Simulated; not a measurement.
Input and command of a calculation (plane waves; scalar-relativistic PAW potentials unless the input names others):

```yaml
crystal:
  lattice:
    - [4.1447177117, 0.0, 0.0]
    - [0.0, 4.1447177117, 0.0]
    - [0.0, 0.0, 4.31233]
  atoms:
    - { symbol: P, position: [0.0, 0.0, 0.0] }
basis:
  ecutwfc: 500
kpoints:
  mp_grid: { grid: [12, 12, 12] }
hamiltonian:
  xc: r2scan
scf:
  max_iter: 100
output:
  forces: true
  eigenvalues: true
  stress: true
```

```bash
dft run input.yaml --threads 1 --pin off --max-ram 2560MiB --backend cpu --events-out ev --progress --plain --runs-dir out
```

What will the program do with this input?

The program refuses it, because of no occupation method (scf.occupations: {"method": "gaussian", "width": 0.15} → not typed). With the sound run's settings it is accepted.

Abridged log:
```
Error: YAML parse error: `scf.occupations.method` is required: fixed only where the cell keeps a band gap throughout the run, explicit beside scf.occupations.values (under evaluate: without them), else a smearing such as fermi_dirac (scf.occupations.width is optional; its entry in the input reference gives the default)
```